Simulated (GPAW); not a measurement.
# SrO (Fm-3m) in GPAW: settings compared

Aim: see how the results for SrO move with the level of theory and the settings. Levels: revPBE+D4, BLYP+D3(BJ), BLYP+D4, PBE. Tasks: relaxation of cell and atoms, single point.

Program: GPAW 26.7.0. These are calculated values, not measurements. Logs are shortened: lines on timing, memory, paths and dates and some standing lists are left out, and cuts for length are marked. The log counts tension as positive stress, the text compression.

### 1 The crystal as given

Symmetry: Fm-3m, No. 225, cubic system. Conventional cell: a = 5.133 Å, b = 5.133 Å, c = 5.133 Å, α = 90.00°, β = 90.00°, γ = 90.00°. Sr (site symmetry m-3m) is surrounded by 6 O at 2.57 Å. Around O (site symmetry m-3m) lie 6 Sr at 2.57 Å.

### 2 Relaxation of cell and atoms, revPBE+D4

Contents of run.py:

```python
from ase import Atoms
from ase.calculators.mixing import SumCalculator
from ase.filters import FrechetCellFilter
from ase.io import write
from ase.optimize import BFGS
from dftd4.ase import DFTD4
from gpaw import GPAW, PW

atoms = Atoms(['Sr', 'O'],
              cell=[[0.0, 2.5663, 2.5663],
                    [2.5663, 0.0, 2.5663],
                    [2.5663, 2.5663, 0.0]],
              scaled_positions=[[0.5, 0.5, 0.5],
                                [0.0, 0.0, 0.0]],
              pbc=True)

calc = GPAW(mode=PW(800),
            xc='revPBE',
            kpts={'size': (9, 9, 9), 'gamma': True},
            occupations={'name': 'fermi-dirac', 'width': 0.05},
            nbands=16,
            convergence={'density': 1e-05, 'forces': 0.0001},
            maxiter=150,
            txt='gpaw.txt')
atoms.calc = SumCalculator([calc, DFTD4(method='revpbe')])
opt = BFGS(FrechetCellFilter(atoms), trajectory='relax.traj', logfile='-')
done = opt.run(fmax=0.02, steps=40)
calc.write('gs.gpw')
write('result.traj', atoms)
print('Converged:', done)
print('Cell:', atoms.cell.cellpar().round(4))
print('Volume:', round(atoms.get_volume(), 4))
print(atoms.get_scaled_positions().round(5))
```

Potentials or basis: the program's PAW data sets (release 1.2.1) made for this functional, pw.

On the command line:

```bash
> OMP_NUM_THREADS=1 python run.py
```

gpaw.txt:

```text
__  _  _
 | _ |_)|_||  |
 |__||  | ||/\| - 26.7.0

Input parameters:
  mode=PW(ecut=800.0),
  convergence={'density': 1e-05, 'forces': 0.0001},
  kpts=MonkhorstPack(size=(9, 9, 9), gamma=True),
  maxiter=150,
  nbands=16,
  occupations=Occupations(name='fermi-dirac', width=0.05),
  xc=XC(name='revPBE')

Diagonalizing LCAO Hamiltonian
Converting LCAO to pw mode

               Sr

       O

Atoms  # Å, Bohr magnetons
|   | symbol |        x |        y |        z |    initial magnetic moments |
|---|--------|----------|----------|----------|-----------------------------|
| 0 |     Sr | 2.566300 | 2.566300 | 2.566300 | ( 0.0000,  0.0000,  0.0000) |
| 1 |      O | 0.000000 | 0.000000 | 0.000000 | ( 0.0000,  0.0000,  0.0000) |

Unit cell  # Å
| periodic |        x |        y |        z |  lengths |    angles |
|----------|----------|----------|----------|----------|-----------|
|      yes | 0.000000 | 2.566300 | 2.566300 | 3.629296 | 60.000000 |
|      yes | 2.566300 | 0.000000 | 2.566300 | 3.629296 | 60.000000 |
|      yes | 2.566300 | 2.566300 | 0.000000 | 3.629296 | 60.000000 |

Number of symmetries: 48
[... 51 lines left out ...]

BZ-sampling:
  Number of BZ points: 729
  Number of IBZ points: 35

  Monkhorst-Pack size: [9, 9, 9]
  Monkhorst-Pack shift: [0, 0, 0]

K-points  # in reciprocal-cell coordinates
|     |                                coordinates |     weight |
|-----|--------------------------------------------|------------|
|   0 | (  0.00000000,   0.00000000,   0.00000000) | 0.00137174 |
|   1 | (  0.11111111,   0.11111111,   0.00000000) | 0.00823045 |
|   2 | (  0.11111111,   0.11111111,   0.11111111) | 0.01097394 |
|   3 | (  0.22222222,   0.11111111,   0.11111111) | 0.01646091 |
|   4 | (  0.22222222,   0.22222222,   0.00000000) | 0.00823045 |
|   5 | (  0.22222222,   0.22222222,   0.11111111) | 0.03292181 |
|   6 | (  0.22222222,   0.22222222,   0.22222222) | 0.01097394 |
|   7 | (  0.33333333,   0.22222222,   0.11111111) | 0.03292181 |
|   8 | (  0.33333333,   0.22222222,   0.22222222) | 0.03292181 |
|   9 | (  0.33333333,   0.33333333,  -0.33333333) | 0.01646091 |
| ... |                                            |            |
|  34 | (  0.44444444,   0.44444444,   0.44444444) | 0.01097394 |
[... 110 lines left out ...]
SCF iterations
|iter     | |      energy | eigst |  dens |force |
|---------|-|-------------|-------|-------|------|
|iter:   1| |  -13.184807 | +0.45 |       |      |
|iter:   2| |  -12.692358 | -1.95 | -0.92 |      |
|iter:   3| |  -11.642585 | -1.20 | -0.98 |      |
|iter:   4| |  -11.647779 | -2.80 | -1.44 |      |
|iter:   5| |  -11.668533 | -3.04 | -1.65 |      |
|iter:   6| |  -11.668578 | -4.74 | -2.63 |      |
|iter:   7| |  -11.668717c| -5.16 | -3.01 |      |
|iter:   8| |  -11.668733c| -6.11 | -3.50 |      |
|iter:   9| |  -11.668733c| -8.08c| -4.54 |      |
|iter:  10| |  -11.668733c| -8.20c| -4.88 |      |
|iter:  11| |  -11.668733c| -9.30c| -6.00c|      |
|iter:  12| |  -11.668733c|-10.18c| -6.49c|-24.29c|

Converged in 12 steps
Energy contributions relative to reference atoms: (reference = -88544.239313)

Energy contributions:
  Kinetic:          17.951930
  Coulomb:         -14.841667
  Zero:             -0.128317
  External:          0.000000
  Xc:              -14.650678
  Entropy:          -0.000000
  Spinorbit:         0.000000
  ----------------------------
  Free energy:     -11.668733
  Extrapolated:    -11.668733

dipole moment: (-14.423189, -14.423189, -14.423189)  # |e|*Ang

Fermi level: 6.287
Eigenvalues  # (at kpt = [0.000, 0.000, 0.000])
| band index |      eig [eV] | occ [0-2] |
|------------|---------------|-----------|
|          0 |       -27.042 |     2.000 |
|          1 |        -9.821 |     2.000 |
|          2 |        -8.704 |     2.000 |
|          3 |        -8.704 |     2.000 |
|          4 |        -8.704 |     2.000 |
|          5 |         5.282 |     2.000 |
[... 11 lines left out ...]
Gap: 3.506 eV
Transition (v -> c):
  (s=0, k=0, n=7, [0.00, 0.00, 0.00]) -> (s=0, k=30, n=8, [0.44, 0.44, 0.00])
Direct/indirect transitions are different
Direct gap: 3.588 eV
Transition at: (s=0, k=30, n=7, [0.44, 0.44, 0.00])

Stress tensor  # eV/Ang^3
|         x |         y |         z |
|-----------|-----------|-----------|
| -0.038033 | -0.000000 | -0.000000 |
| -0.000000 | -0.038033 |  0.000000 |
| -0.000000 |  0.000000 | -0.038033 |

Forces  # eV/Ang
|       x |        y |        z |
|---------|----------|----------|
| 0.00000 | -0.00000 | -0.00000 |  # Sr   0
| 0.00000 | -0.00000 | -0.00000 |  # O    1

Diagonalizing LCAO Hamiltonian
Converting LCAO to pw mode

               Sr

       O

Atoms  # Å, Bohr magnetons
|   | symbol |         x |        y |        z |    initial magnetic moments |
|---|--------|-----------|----------|----------|-----------------------------|
| 0 |     Sr |  2.572276 | 2.572276 | 2.572276 | ( 0.0000,  0.0000,  0.0000) |
| 1 |      O | -0.000000 | 0.000000 | 0.000000 | ( 0.0000,  0.0000,  0.0000) |

Unit cell  # Å
| periodic |        x |        y |        z |  lengths |    angles |
|----------|----------|----------|----------|----------|-----------|
|      yes | 0.000000 | 2.572276 | 2.572276 | 3.637748 | 59.999998 |
|      yes | 2.572276 | 0.000000 | 2.572276 | 3.637748 | 59.999998 |
|      yes | 2.572276 | 2.572276 | 0.000000 | 3.637748 | 59.999998 |

Number of symmetries: 12
Symmetry operations  # r_c * U_cc + t_c -> r_c
|    | kind |            matrix            |
|----|------|------------------------------|
|  0 |  E   |  1, 0, 0,  0, 1, 0,  0, 0, 1 |
|  1 |  σ   |  1, 0, 0,  0, 0, 1,  0, 1, 0 |
|  2 |  σ   |  0, 1, 0,  1, 0, 0,  0, 0, 1 |
|  3 |  C3  |  0, 1, 0,  0, 0, 1,  1, 0, 0 |
|  4 |  C3  |  0, 0, 1,  1, 0, 0,  0, 1, 0 |
|  5 |  σ   |  0, 0, 1,  0, 1, 0,  1, 0, 0 |
|  6 |  C2  |  0, 0,-1,  0,-1, 0, -1, 0, 0 |
|  7 |  S6  |  0, 0,-1, -1, 0, 0,  0,-1, 0 |
|  8 |  S6  |  0,-1, 0,  0, 0,-1, -1, 0, 0 |
|  9 |  C2  |  0,-1, 0, -1, 0, 0,  0, 0,-1 |
| 10 |  C2  | -1, 0, 0,  0, 0,-1,  0,-1, 0 |
| 11 |  i   | -1, 0, 0,  0,-1, 0,  0, 0,-1 |
[... 133 lines left out ...]
SCF iterations
|iter     | |      energy | eigst |  dens |force |
|---------|-|-------------|-------|-------|------|
|iter:   1| |  -13.191334 | +0.45 |       |      |
|iter:   2| |  -12.698752 | -1.95 | -0.92 |      |
|iter:   3| |  -11.651198 | -1.18 | -0.98 |      |
|iter:   4| |  -11.656320 | -2.80 | -1.43 |      |
|iter:   5| |  -11.677122 | -3.04 | -1.64 |      |
|iter:   6| |  -11.677172 | -4.73 | -2.63 |      |
|iter:   7| |  -11.677316c| -5.15 | -3.01 |      |
|iter:   8| |  -11.677332c| -6.09 | -3.50 |      |
|iter:   9| |  -11.677332c| -8.07c| -4.53 |      |
|iter:  10| |  -11.677332c| -8.19c| -4.88 |      |
|iter:  11| |  -11.677332c| -9.29c| -5.99c|      |
|iter:  12| |  -11.677332c|-10.17c| -6.48c|-24.55c|

Converged in 12 steps
Energy contributions relative to reference atoms: (reference = -88544.239313)

Energy contributions:
  Kinetic:          17.401934
  Coulomb:         -14.410040
  Zero:             -0.123077
  External:          0.000000
  Xc:              -14.546150
  Entropy:          -0.000000
  Spinorbit:         0.000000
  ----------------------------
  Free energy:     -11.677332
  Extrapolated:    -11.677332

dipole moment: (-14.457501, -14.457501, -14.457501)  # |e|*Ang

Fermi level: 6.199
Eigenvalues  # (at kpt = [0.000, 0.000, 0.000])
| band index |      eig [eV] | occ [0-2] |
|------------|---------------|-----------|
|          0 |       -27.124 |     2.000 |
|          1 |        -9.869 |     2.000 |
|          2 |        -8.793 |     2.000 |
|          3 |        -8.793 |     2.000 |
|          4 |        -8.793 |     2.000 |
|          5 |         5.226 |     2.000 |
[... 11 lines left out ...]
Gap: 3.509 eV
Transition (v -> c):
  (s=0, k=0, n=7, [0.00, 0.00, 0.00]) -> (s=0, k=80, n=8, [0.44, 0.44, 0.00])
Direct/indirect transitions are different
Direct gap: 3.595 eV
Transition at: (s=0, k=80, n=7, [0.44, 0.44, 0.00])

Stress tensor  # eV/Ang^3
|         x |         y |         z |
|-----------|-----------|-----------|
| -0.033570 | -0.000003 | -0.000003 |
| -0.000003 | -0.033570 | -0.000003 |
| -0.000003 | -0.000003 | -0.033570 |

Forces  # eV/Ang
|       x |       y |        z |
|---------|---------|----------|
| 0.00000 | 0.00000 | -0.00000 |  # Sr   0
| 0.00000 | 0.00000 |  0.00000 |  # O    1

Interpolating wave functions to new cell

               Sr

       O

Atoms  # Å, Bohr magnetons
|   | symbol |        x |        y |        z |    initial magnetic moments |
|---|--------|----------|----------|----------|-----------------------------|
| 0 |     Sr | 2.595105 | 2.595105 | 2.595105 | ( 0.0000,  0.0000,  0.0000) |
| 1 |      O | 0.000000 | 0.000000 | 0.000000 | ( 0.0000,  0.0000,  0.0000) |

Unit cell  # Å
| periodic |        x |        y |        z |  lengths |    angles |
|----------|----------|----------|----------|----------|-----------|
|      yes | 0.000009 | 2.595101 | 2.595101 | 3.670026 | 59.999778 |
|      yes | 2.595101 | 0.000009 | 2.595101 | 3.670026 | 59.999778 |
|      yes | 2.595101 | 2.595101 | 0.000009 | 3.670026 | 59.999778 |

Number of symmetries: 12
Symmetry operations  # r_c * U_cc + t_c -> r_c
|    | kind |            matrix            |
|----|------|------------------------------|
|  0 |  E   |  1, 0, 0,  0, 1, 0,  0, 0, 1 |
|  1 |  σ   |  1, 0, 0,  0, 0, 1,  0, 1, 0 |
|  2 |  σ   |  0, 1, 0,  1, 0, 0,  0, 0, 1 |
|  3 |  C3  |  0, 1, 0,  0, 0, 1,  1, 0, 0 |
|  4 |  C3  |  0, 0, 1,  1, 0, 0,  0, 1, 0 |
|  5 |  σ   |  0, 0, 1,  0, 1, 0,  1, 0, 0 |
|  6 |  C2  |  0, 0,-1,  0,-1, 0, -1, 0, 0 |
|  7 |  S6  |  0, 0,-1, -1, 0, 0,  0,-1, 0 |
|  8 |  S6  |  0,-1, 0,  0, 0,-1, -1, 0, 0 |
|  9 |  C2  |  0,-1, 0, -1, 0, 0,  0, 0,-1 |
| 10 |  C2  | -1, 0, 0,  0, 0,-1,  0,-1, 0 |
| 11 |  i   | -1, 0, 0,  0,-1, 0,  0, 0,-1 |
[... 133 lines left out ...]
SCF iterations
|iter     | |      energy | eigst |  dens |force |
|---------|-|-------------|-------|-------|------|
|iter:   1| |  -11.760158 | -1.30 |       |      |
|iter:   2| |  -11.744483 | -3.64 | -1.58 |      |
|iter:   3| |  -11.701332 | -2.61 | -1.65 |      |
|iter:   4| |  -11.700547 | -4.08 | -2.34 |      |
|iter:   5| |  -11.700783c| -4.69 | -2.73 |      |
|iter:   6| |  -11.701090c| -5.59 | -3.11 |      |
|iter:   7| |  -11.701090c| -7.94c| -4.46 |      |
|iter:   8| |  -11.701090c| -7.62c| -4.83 |      |
|iter:   9| |  -11.701090c| -8.91c| -6.03c|      |
|iter:  10| |  -11.701090c| -9.61c| -6.20c|-23.74c|

Converged in 10 steps
Energy contributions relative to reference atoms: (reference = -88544.239313)

Energy contributions:
  Kinetic:          15.390689
  Coulomb:         -12.829419
  Zero:             -0.103957
  External:          0.000000
  Xc:              -14.158403
  Entropy:          -0.000000
  Spinorbit:         0.000000
  ----------------------------
  Free energy:     -11.701090
  Extrapolated:    -11.701090

dipole moment: (-14.588537, -14.588537, -14.588537)  # |e|*Ang

Fermi level: 6.565
Eigenvalues  # (at kpt = [0.000, 0.000, 0.000])
| band index |      eig [eV] | occ [0-2] |
|------------|---------------|-----------|
|          0 |       -27.435 |     2.000 |
|          1 |       -10.047 |     2.000 |
|          2 |        -9.129 |     2.000 |
|          3 |        -9.129 |     2.000 |
|          4 |        -9.129 |     2.000 |
|          5 |         5.017 |     2.000 |
[... 11 lines left out ...]
Gap: 3.516 eV
Transition (v -> c):
  (s=0, k=0, n=7, [0.00, 0.00, 0.00]) -> (s=0, k=80, n=8, [0.44, 0.44, 0.00])
Direct/indirect transitions are different
Direct gap: 3.619 eV
Transition at: (s=0, k=80, n=7, [0.44, 0.44, 0.00])

Stress tensor  # eV/Ang^3
|         x |         y |         z |
|-----------|-----------|-----------|
| -0.017794 | -0.000003 | -0.000003 |
| -0.000003 | -0.017794 | -0.000003 |
| -0.000003 | -0.000003 | -0.017794 |

Forces  # eV/Ang
|       x |        y |        z |
|---------|----------|----------|
| 0.00000 | -0.00000 | -0.00000 |  # Sr   0
| 0.00000 | -0.00000 | -0.00000 |  # O    1

# Writing to gs.gpw (mode='')
```

Run time: 1.9 min. Hardware: 1 thread of Arm Neoverse V1, shared host; peak memory 0.25 GiB.

Results:

| Property | Result |
| --- | --- |
| Free energy | -12.2302 eV |
| Relaxed volume | 17.48 Å³/atom |
| Relaxed cell | a = 3.670 Å, b = 3.670 Å, c = 3.670 Å, α = 60.00°, β = 60.00°, γ = 60.00° |
| Space group after relaxing (to 0.05 Å) | Fm-3m (No. 225) |
| Energy gained by relaxing | 5.8 meV/atom |
| Ionic steps | 3 |
| Pressure after relaxing | 0.1 GPa |
| Band gap on the k mesh | 3.52 eV, indirect (least direct gap 3.62 eV) |
| Dispersion energy per atom | -0.265 eV |

The path:
```tsv
step	energy change (eV)	largest force (eV/Å)	pressure (GPa)	volume (Å³)
1	0.0000	0.0000	3.09	33.80
2	-0.0042	0.0000	2.43	34.04
3	-0.0117	0.0000	0.10	34.95
```

Final structure:
```
CELL_PARAMETERS angstrom
0.00001 2.59510 2.59510
2.59510 0.00001 2.59510
2.59510 2.59510 0.00001
ATOMIC_POSITIONS crystal
Sr 0.50000 0.50000 0.50000
O 0.00000 0.00000 0.00000
```

Levels at points of the mesh, in eV from the valence-band top:
```tsv
k point	band 5	band 6	band 7	band 8	band 9	band 10	band 11	band 12
(0.00, 0.00, 0.00)	-14.15	0.00	0.00	0.00	3.95	6.27	6.27	6.27
```

Caveat: the real-space grid changes only in steps as the cell moves; an odd mesh through Γ misses points on the zone boundary, where band edges often lie.

(Part 1 of 2 ends here.)
